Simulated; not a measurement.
# CuPd (Skaergaardite) (Pm-3m): notebook

The runs below take CuPd (Skaergaardite) through single point, equation of state, with LDA.

All numbers are computed with an electronic-structure code; they aren't measurements. Logs are shortened: lines on timing, memory, paths and dates and some standing lists are left out, and cuts for length are marked.

### Step 1. The structure

The structure is cubic, space group Pm-3m (No. 221). The conventional cell has a = 2.988 Å, b = 2.988 Å, c = 2.988 Å, α = 90.00°, β = 90.00°, γ = 90.00°. Pd (site symmetry m-3m) is surrounded by 8 Cu at 2.59 Å. Around Cu (site symmetry m-3m) lie 8 Pd at 2.59 Å.

### Step 2. Single point, LDA, 12.54 Å³/atom (volume scaled by 0.94)

input.yaml

```yaml
crystal:
  lattice:
    - [2.9270032928, 0.0, 0.0]
    - [0.0, 2.9270032928, 0.0]
    - [0.0, 0.0, 2.9270032928]
  atoms:
    - { symbol: Pd, position: [0.5, 0.5, 0.5] }
    - { symbol: Cu, position: [0.0, 0.0, 0.0] }
hamiltonian:
  xc: lda
  pseudopotentials: { kind: paw }
kpoints:
  mp_grid: { grid: [9, 9, 9] }
scf:
  occupations: { method: fermi_dirac, width: 0.05 }
output:
  forces: true
  stress: true
  eigenvalues: true
```

Potentials or basis: built-in PAW.

On the command line:

```console
dft run input.yaml --threads 2 --pin off --max-ram 5632MiB --backend cpu --events-out ev --progress --plain --runs-dir out
```

The program printed:

```text
Warning: RAYON_NUM_THREADS=2 ignored (pool sized by the plan → 2); use --threads N
Engine: dft, x86_64-unknown-linux-gnu
Pseudopotentials: kind: paw
Pseudopotential: Pd, paw, valence charge 18, recommended cutoff 420 eV (normal), Pd.paw
Pseudopotential: Cu, paw, valence charge 19, recommended cutoff 420 eV (normal), Cu.paw
Functional definition: SPW92
  exchange = slater_x
  correlation = pw_c
Crystal: 2 atoms, lattice volume = 25.077 Å³
Basis set: ecut = 420 eV, 461 PW (Γ)
Bands: 23, of which v1, the nominal top of the filled ones, is band 19 counted from 1 (18 counted from 0)
Symmetry: 48 space group operations
Space group: Pm-3m (ITA 221), of the structure as read, at distance tolerance 2.9e-5 Å
k-points: 35 of 729
Non-local potential: Pd, projectors of the file, l = 0: 2, l = 1: 2, l = 2: 2, l = 3: 1
Non-local potential: Cu, projectors of the file, l = 0: 3, l = 1: 2, l = 2: 3, l = 3: 1
PAW form: soft (Blöchl's): semilocal exchange-correlation on the pseudo side does not see the compensation charge
PAW frozen core: Pd, regenerated for the run's functional, and the local potential with it (the file was generated under x = pbe(κ = 0.804, μ = 0.2195149727645171), c = pbe(β = 0.06672455060314922))
PAW frozen core: Cu, regenerated for the run's functional, and the local potential with it (the file was generated under x = pbe(κ = 0.804, μ = 0.2195149727645171), c = pbe(β = 0.06672455060314922))
PAW one-centre angular grid: Pd, 590 points (default); XC on 64 Gauss nodes
PAW one-centre angular grid: Cu, 590 points (default); XC on 64 Gauss nodes
Initial density: superposition of atomic densities (neutral atoms: chi_scale 0, normalization atom), corrected by the library's trained network
Initial wavefunctions: pseudopotential atomic-orbital guess
Functional: x = slater, c = lda
SCF iter   1: F=—  HF=-13400.524913 eV  |F-HF|=—  |Δ(HF+E_count)|=         —  Δρ=1.66e-2  dr2=3.66e-2  ethr=1.77e-3  ⟨swp⟩=5.9  Hψ=3409  notcnv=0
preconditioner: auto → none  [metal: Δε(μ)=0.041 eV  Ē_g=11.140 eV  σ=0.050 eV  W_gap=0.20  n_scr=6 (ndim 8)  ℏωp=34.0 eV  f_vac=0.000  D(μ)=1.72/eV (n_scr^D=18)  sad-step TF]
SCF iter   2: F=—  HF=-13400.517308 eV  |F-HF|=—  |Δ(HF+E_count)|=   7.60e-3  Δρ=5.83e-3  dr2=8.68e-3  ethr=9.88e-5  ⟨swp⟩=2.1  Hψ=1502  notcnv=0  defer=7
SCF iter   3: F=—  HF=-13400.515599 eV  |F-HF|=—  |Δ(HF+E_count)|=   1.71e-3  Δρ=1.38e-3  dr2=2.38e-4  ethr=2.35e-5  ⟨swp⟩=2.5  Hψ=1237  notcnv=0  defer=7
SCF iter   4: F=—  HF=-13400.515533 eV  |F-HF|=—  |Δ(HF+E_count)|=   6.64e-5  Δρ=4.35e-4  dr2=3.41e-5  ethr=6.43e-7  ⟨swp⟩=1.7  Hψ=1089  notcnv=0  defer=7
SCF iter   5: F=—  HF=-13400.515522 eV  |F-HF|=—  |Δ(HF+E_count)|=   1.04e-5  Δρ=4.33e-5  dr2=1.32e-7  ethr=9.23e-8  ⟨swp⟩=1.3  Hψ=834  notcnv=0  defer=7
SCF iter   6: F=-13400.515522 eV  HF=-13400.515522 eV  |F-HF|=2.38e-9  |Δ(HF+E_count)|=   4.70e-8  Δρ=3.41e-6  dr2=2.11e-9  ethr=2.70e-10  ⟨swp⟩=5.4  Hψ=3226  notcnv=0
SCF 1 converged in 6 iterations: F = -13400.515522 eV  dr2 = 2.11e-9
SCF converged after 6 iterations
Free energy (F): -13400.515522 eV
Harris-Foulkes:  -13400.515522 eV  (|F-HF|=2.38e-9)
Internal energy: -13400.501918 eV  (E = F + TS)
E sigma→0 (E₀):  -13400.508720 eV
Entropy (-TS):   -0.013605 eV (-6.802 meV/atom)
Fermi energy:    19.083504 eV
--- Per-component energies (eV) ---
  E_band       = -446.734508
  E_kinetic    = 816.805792
  E_local      = -5695.655979  (includes V_loc(G=0)·N_el)
  E_nonlocal   = 618.268087
  E_hartree    = 2463.808222
  E_xc         = -257.965292
  E_vxc        = -328.447531  (∫ρ·V_xc dr)
  E_paw        = -5216.909440  (= ΣΔE_a)
  E_vpaw       = -785.323959  (= ΣTr[D̂ρ^β])
  E_aug_tail   = 0.000412  (compensation charges beyond the density's cutoff)
  E_ewald      = -6129.984114
  E_core_change = 1.130394  (= ΣΔE_core)
  E_smearing   = -0.013605  (= −TS)
  E_closure    = 0.000000  (closes the sum)
  Σ components = -13400.515522   (vs F -13400.515522, Δ=0.00e0)
--- Forces (eV/Å), atoms counted from 1 ---
  atom   1  Pd     0.00000000    -0.00000000     0.00000000
  atom   2  Cu     0.00000000    -0.00000000     0.00000000
  max |Σ_I F_I| component: 1.72e-29 eV/Å
--- Stress (GPa, compression-positive) ---
        0.640191      -0.000000       0.000000
       -0.000000       0.640191       0.000000
        0.000000       0.000000       0.640191
  P = ⅓ Tr σ = 0.6402 GPa (6.402 kbar)
--- Band table (eV; the first three rows and the last of 35) ---
  k-point 0: bands = ["-91.9368", "-64.6801", "-49.7557", "-49.7557", "-49.7557", "-30.4243", "-30.4243", "-30.4243", "10.7978", "14.1303", "14.1303", "16.4196", "16.4196", "16.4196", "17.8984", "17.8984", "18.9788", "18.9788", "18.9788", "28.2054", "28.2054", "28.2054", "35.7817"]
  k-point 1: bands = ["-91.9368", "-64.6792", "-49.7569", "-49.7555", "-49.7555", "-30.4384", "-30.4233", "-30.4233", "11.0475", "14.2326", "14.2612", "16.4179", "16.4179", "16.4873", "17.7892", "17.9417", "18.7365", "18.7365", "18.9031", "26.8689", "28.7250", "28.7250", "35.5556"]
  k-point 2: bands = ["-91.9366", "-64.6769", "-49.7601", "-49.7552", "-49.7552", "-30.4738", "-30.4208", "-30.4208", "11.7615", "14.5276", "14.5903", "16.4297", "16.4297", "16.6812", "17.4758", "18.0603", "18.1710", "18.1710", "18.6889", "24.3950", "30.1119", "30.1119", "35.0076"]
  k-point 34: bands = ["-91.9351", "-64.6568", "-49.7647", "-49.7646", "-49.7646", "-30.5167", "-30.5166", "-30.5166", "14.7404", "14.8818", "14.8818", "16.2006", "16.2006", "16.2137", "17.7623", "17.7623", "18.8331", "18.8331", "25.2014", "26.0994", "26.9394", "26.9394", "29.5116"]
```

It took 3.8 s on 2 threads of Intel Xeon at 2.50GHz (Skylake/Cascade Lake), shared host; peak memory 0.31 GiB.

What came out:

| Item | Value |
| --- | --- |
| Free energy | -13400.5155 eV |
| Pressure | 0.6 GPa |
| Band gap on the k mesh | none (metal or under the smearing width) |

Caveat: the PAW data sets come from PBE, with cores solved anew for the run's functional, which leaves a small shift of forces and pressure.

### Step 3. Single point, LDA, 12.81 Å³/atom (volume scaled by 0.96)

input.yaml: that of step 2 with these lines changed.

```diff
@@ -2,5 +2,5 @@
   lattice:
-    - [2.9270032928, 0.0, 0.0]
-    - [0.0, 2.9270032928, 0.0]
-    - [0.0, 0.0, 2.9270032928]
+    - [2.9476166712, 0.0, 0.0]
+    - [0.0, 2.9476166712, 0.0]
+    - [0.0, 0.0, 2.9476166712]
   atoms:
```

Potentials or basis: built-in PAW.

On the command line:

```console
dft run input.yaml --threads 2 --pin off --max-ram 5632MiB --backend cpu --events-out ev --progress --plain --runs-dir out
```

Run time: 4.1 s. Hardware: 2 threads of Intel Xeon at 2.50GHz (Skylake/Cascade Lake), shared host; peak memory 0.32 GiB.

Results (log left out):

```
Free energy            : -13400.5105 eV
Pressure               : -3.5 GPa
Band gap on the k mesh : none (metal or under the smearing width)
```

Caveat: the PAW data sets come from PBE, with cores solved anew for the run's functional, which leaves a small shift of forces and pressure.

### Step 4. Single point, LDA, 13.07 Å³/atom (volume scaled by 0.98)

input.yaml: that of step 3 with these lines changed.

```diff
@@ -2,5 +2,5 @@
   lattice:
-    - [2.9476166712, 0.0, 0.0]
-    - [0.0, 2.9476166712, 0.0]
-    - [0.0, 0.0, 2.9476166712]
+    - [2.9679457045, 0.0, 0.0]
+    - [0.0, 2.9679457045, 0.0]
+    - [0.0, 0.0, 2.9679457045]
   atoms:
```

On the command line:

```console
dft run input.yaml --threads 2 --pin off --max-ram 5632MiB --backend cpu --events-out ev --progress --plain --runs-dir out
```

Run time: 4.8 s. Hardware: 2 threads of Intel Xeon at 2.50GHz (Skylake/Cascade Lake), shared host; peak memory 0.32 GiB.

The run converged. Its results:

```
Free energy            : -13400.4925 eV
Pressure               : -7.2 GPa
Band gap on the k mesh : none (metal or under the smearing width)
```

Caveat: the PAW data sets come from PBE, with cores solved anew for the run's functional, which leaves a small shift of forces and pressure.

### Step 5. Single point, LDA, 13.34 Å³/atom

input.yaml: that of step 4 with these lines changed.

```diff
@@ -2,5 +2,5 @@
   lattice:
-    - [2.9679457045, 0.0, 0.0]
-    - [0.0, 2.9679457045, 0.0]
-    - [0.0, 0.0, 2.9679457045]
+    - [2.988, 0.0, 0.0]
+    - [0.0, 2.988, 0.0]
+    - [0.0, 0.0, 2.988]
   atoms:
@@ -19 +19,5 @@
   eigenvalues: true
+  write_density: true
+  write_potential: true
+  elf: true
+  volumetric_format: npy
```

On the command line:

```console
dft run input.yaml --threads 2 --pin off --max-ram 5632MiB --backend cpu --events-out ev --progress --plain --runs-dir out
```

It took 6.3 s on 2 threads of Intel Xeon at 2.50GHz (Skylake/Cascade Lake), shared host; peak memory 0.32 GiB.

Results (log left out):

| Property | Result |
| --- | --- |
| Free energy | -13400.4630 eV |
| Pressure | -10.4 GPa |
| Band gap on the k mesh | none (metal or under the smearing width) |

Caveat: the PAW data sets come from PBE, with cores solved anew for the run's functional, which leaves a small shift of forces and pressure.

### Step 6. Single point, LDA, 13.61 Å³/atom (volume scaled by 1.02)

input.yaml: that of step 5 with these lines changed.

```diff
@@ -2,5 +2,5 @@
   lattice:
-    - [2.988, 0.0, 0.0]
-    - [0.0, 2.988, 0.0]
-    - [0.0, 0.0, 2.988]
+    - [3.0077886562, 0.0, 0.0]
+    - [0.0, 3.0077886562, 0.0]
+    - [0.0, 0.0, 3.0077886562]
   atoms:
@@ -19,5 +19 @@
   eigenvalues: true
-  write_density: true
-  write_potential: true
-  elf: true
-  volumetric_format: npy
```

Potentials or basis: built-in PAW.

On the command line:

```console
dft run input.yaml --threads 2 --pin off --max-ram 5632MiB --backend cpu --events-out ev --progress --plain --runs-dir out
```

Wall time 3.7 s (2 threads of Intel Xeon at 2.50GHz (Skylake/Cascade Lake), shared host); peak memory 0.32 GiB.

It converged, with:

| Item | Value |
| --- | --- |
| Free energy | -13400.4236 eV |
| Pressure | -13.2 GPa |
| Band gap on the k mesh | none (metal or under the smearing width) |

Caveat: the PAW data sets come from PBE, with cores solved anew for the run's functional, which leaves a small shift of forces and pressure.

### Step 7. Single point, LDA, 13.87 Å³/atom (volume scaled by 1.04)

input.yaml: that of step 6 with these lines changed.

```diff
@@ -2,5 +2,5 @@
   lattice:
-    - [3.0077886562, 0.0, 0.0]
-    - [0.0, 3.0077886562, 0.0]
-    - [0.0, 0.0, 3.0077886562]
+    - [3.0273202986, 0.0, 0.0]
+    - [0.0, 3.0273202986, 0.0]
+    - [0.0, 0.0, 3.0273202986]
   atoms:
```

On the command line:

```console
dft run input.yaml --threads 2 --pin off --max-ram 5632MiB --backend cpu --events-out ev --progress --plain --runs-dir out
```

It took 5.7 s on 2 threads of Intel Xeon at 2.50GHz (Skylake/Cascade Lake), shared host; peak memory 0.32 GiB.

The run converged. Its results:

```yaml
Free_energy: -13400.3754 eV
Pressure: -15.7 GPa
Band_gap_on_the_k_mesh: none (metal or under the smearing width)
```

Caveat: the PAW data sets come from PBE, with cores solved anew for the run's functional, which leaves a small shift of forces and pressure.

### Step 8. Single point, LDA, 14.14 Å³/atom (volume scaled by 1.06)

input.yaml: that of step 7 with these lines changed.

```diff
@@ -2,5 +2,5 @@
   lattice:
-    - [3.0273202986, 0.0, 0.0]
-    - [0.0, 3.0273202986, 0.0]
-    - [0.0, 0.0, 3.0273202986]
+    - [3.0466031134, 0.0, 0.0]
+    - [0.0, 3.0466031134, 0.0]
+    - [0.0, 0.0, 3.0466031134]
   atoms:
```

On the command line:

```console
dft run input.yaml --threads 2 --pin off --max-ram 5632MiB --backend cpu --events-out ev --progress --plain --runs-dir out
```

Run time: 3.7 s. Hardware: 2 threads of Intel Xeon at 2.50GHz (Skylake/Cascade Lake), shared host; peak memory 0.32 GiB.

The run converged. Its results:

- Free energy: -13400.3196 eV
- Pressure: -17.8 GPa
- Band gap on the k mesh: none (metal or under the smearing width)

Caveat: the PAW data sets come from PBE, with cores solved anew for the run's functional, which leaves a small shift of forces and pressure.

### Step 9. Equation of state, LDA

Potentials or basis: built-in PAW.

This step only gathers the single runs of the series.

Results:

| Item | Value |
| --- | --- |
| Equilibrium volume | 12.58 Å³/atom (rough: see the caveat) |
| Bulk modulus | 207 GPa (rough) |

Energy against volume, from the lowest point:
```tsv
volume (Å³/atom)	energy (meV/atom)
12.538	0.00
12.805	2.49
13.072	11.52
13.339	26.25
13.605	45.97
13.872	70.07
14.139	97.96
```

Caveat: the minimum lies near or beyond the end of the volumes run.
